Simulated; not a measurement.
The system is CrSBr.

```
Br Cr S
1.0
     3.54046    0.00000    0.00000
     0.00000    4.75547    0.00000
     0.00000    0.00000    8.39404
Br Cr S
2 2 2
Cartesian
  1.7702 2.3777 2.8040
  0.0000 0.0000 5.5901
  0.0000 2.3777 1.0178
  1.7702 0.0000 7.3762
  0.0000 0.0000 0.5918
  1.7702 2.3777 7.8023
```

The cell is a database's computed one.

Base run:

- Program: an electronic-structure code
- Functional: PBEsol
- Potentials or basis: built-in PAW
- Cutoff: 420 eV (not typed: the program's choice for these potentials)
- k mesh: 8 × 6 × 3
- Occupations: fermi-dirac, width 0.05 eV
- Spin: collinear spin, ferromagnetic start
- Starting moments: [0.0, 0.0, 3.0, 3.0, 0.0, 0.0] μB
- Hubbard terms: Cr d U = 8 eV

Its results: band gap on the k mesh none (metal or under the smearing width); pressure 4.4 GPa; net moment 6.00 μB per cell; site moments Br -0.18; Cr +3.32; S -0.45 μB; largest force 0.431 eV/Å.

After a change of settings the same cell gave: band gap on the k mesh 0.46 eV, indirect (least direct gap 0.55 eV); pressure 0.3 GPa; net moment 6.00 μB per cell; site moments Br -0.08; Cr +2.98; S -0.25 μB; largest force 0.151 eV/Å. Which change was it?
A. hubbard terms from Cr d U = 8 eV to Cr d U = 4 eV
B. hubbard terms from Cr d U = 8 eV to none; hubbard projectors from ortho-atomic (the default) to none
C. hubbard terms from Cr d U = 8 eV to Cr d U = 6 eV

A.

Caveats: the magnetic or orbital state may not be the lowest; only a ferromagnetic start was run, and an antiferromagnetic order may lie lower in energy; the PAW data sets come from PBE, with cores solved anew for the run's functional, which leaves a small shift of forces and pressure; the density of states is complete only up to the lowest level of the last band computed; odd divisions of the mesh miss points on the zone boundary, where band edges often lie, so the gap on the mesh can be too wide (some runs).

Timing: 8 timed runs behind this (inputs of 6 atoms) needed 46 s to 3.5 min of wall time each (median 52 s), on 2 threads of Arm Neoverse V2. Launch command: `dft run input.yaml --threads 2 --pin off --max-ram 5632MiB --backend cpu --events-out ev --progress --plain --runs-dir out`. The hosts were shared, and the program was a development build.
